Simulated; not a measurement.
## Structures of NbP₂: which is lowest?

Plane-wave DFT with scalar-relativistic PAW potentials, cutoff 420 eV, Γ-centred meshes chosen by cell and gap, Gaussian smearing with energies taken to zero width. Every cell was relaxed (cell and atoms) in a run of its own, within the symmetry of its start. Functional: PBE.

Relaxed structures (starts from databases or built by putting these elements on another compound's sites):
A. C2/m, 6 atoms in the computed cell, a = 8.891 Å, b = 3.283 Å, c = 7.567 Å, β = 119.0°; sites (symmetry × multiplicity) Nb m × 4, P m × 4 + m × 4; start: database
B. I4_1/amd, 6 atoms in the computed cell, a = 3.219 Å, c = 18.695 Å; sites (symmetry × multiplicity) Nb -4m2 × 4, P 2mm. × 8; start: built

Q: Rank them by energy. Could pressure change the order?

A:
```csv
structure,group,E − E(lowest) (meV/atom),V (Å³/atom),gap on mesh (eV)
A,C2/m,0.0,16.10,0.00
B,I4_1/amd,445,16.14,0.00
```

A is lowest, 445 meV/atom under B. The two lowest differ in volume by under 3 %, too little for a first-order estimate of what pressure does to that pair (other pairs aren't weighed here); with rigid cells even 3 % in favour of the higher one would need about 148 GPa. Other structures may lie lower than all of these, and vibrations aren't counted.

Run times: of two timed runs behind this (PBE cell relaxation; inputs of 6 atoms), the shorter took 2.3 min of wall time and the longer 3.3 min, on one thread of Intel Xeon 6975P-C (Granite Rapids) or Intel Xeon Platinum 8375C (Ice Lake). The hosts were shared, and the program was a development build.
